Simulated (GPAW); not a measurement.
The system is B2Ru.

```
Ru B
1.0
     2.86500    0.00000    0.00000
     0.00000    4.64500    0.00000
     0.00000    0.00000    4.04500
Ru B
2 4
Direct
  0.50000 0.50000 0.15080
  0.00000 0.00000 0.84920
  0.50000 0.69100 0.63900
  0.50000 0.30900 0.63900
  0.00000 0.19100 0.36100
  0.00000 0.80900 0.36100
```

* Program: GPAW 26.7.0
* Task: relaxation of cell and atoms
* Functional: AM05
* Potentials or basis: PAW data sets generated in the run's folder for this functional
* Cutoff: 800 eV
* Basis: pw
* k mesh: 6 × 4 × 4
* Occupations: fermi-dirac, width 0.05 eV
* Spin: no spin polarisation

At the start: pressure -6.2 GPa; volume 8.97 Å³/atom.

Where does the relaxation end?

Over 14 steps the energy falls by 8.5 meV/atom and the volume is 8.79 Å³/atom (-2.1 %); space group Pmmn (No. 59, to 0.05 Å).

Step by step:
| step | energy change (eV) | largest force (eV/Å) | pressure (GPa) | volume (Å³) |
| --- | --- | --- | --- | --- |
| 1 | 0.0000 | 0.5406 | -6.19 | 53.83 |
| 2 | -0.0213 | 0.3576 | -5.34 | 53.70 |
| 3 | -0.0434 | 0.2088 | -2.94 | 53.32 |
| 4 | -0.0459 | 0.1705 | -2.33 | 53.20 |
| 5 | -0.0492 | 0.0881 | -1.04 | 52.92 |
| 6 | -0.0498 | 0.0635 | -0.65 | 52.84 |
| 7 | -0.0503 | 0.0634 | -0.20 | 52.76 |
| 8 | -0.0505 | 0.0321 | 0.00 | 52.73 |
| 9 | -0.0506 | 0.0104 | 0.08 | 52.72 |
| 10 | -0.0507 | 0.0153 | 0.12 | 52.72 |
| 11 | -0.0508 | 0.0312 | 0.15 | 52.72 |
| 12 | -0.0510 | 0.0294 | 0.13 | 52.72 |
| 13 | -0.0511 | 0.0134 | 0.08 | 52.72 |
| 14 | -0.0511 | 0.0095 | 0.04 | 52.72 |

Final structure:
```xyz
6
Lattice="2.8332 0.0000 0.0000 0.0000 4.6308 0.0000 0.0000 0.0000 4.0185" Properties=species:S:1:pos:R:3 pbc="T T T"
Ru    1.4166    2.3154    0.6065
Ru    0.0000    0.0000    3.4120
B     1.4166    3.2222    2.5621
B     1.4166    1.4086    2.5621
B     0.0000    0.9068    1.4564
B     0.0000    3.7239    1.4564
```

Caveat: the k mesh is coarse (spacing up to 0.39 Å⁻¹), so the values aren't converged; the real-space grid changes only in steps as the cell moves.

Time and hardware: the AM05 cell relaxation behind this (6 atoms in its input) took 16 min of wall time on one thread of Arm Neoverse V1. The host was shared with other jobs.
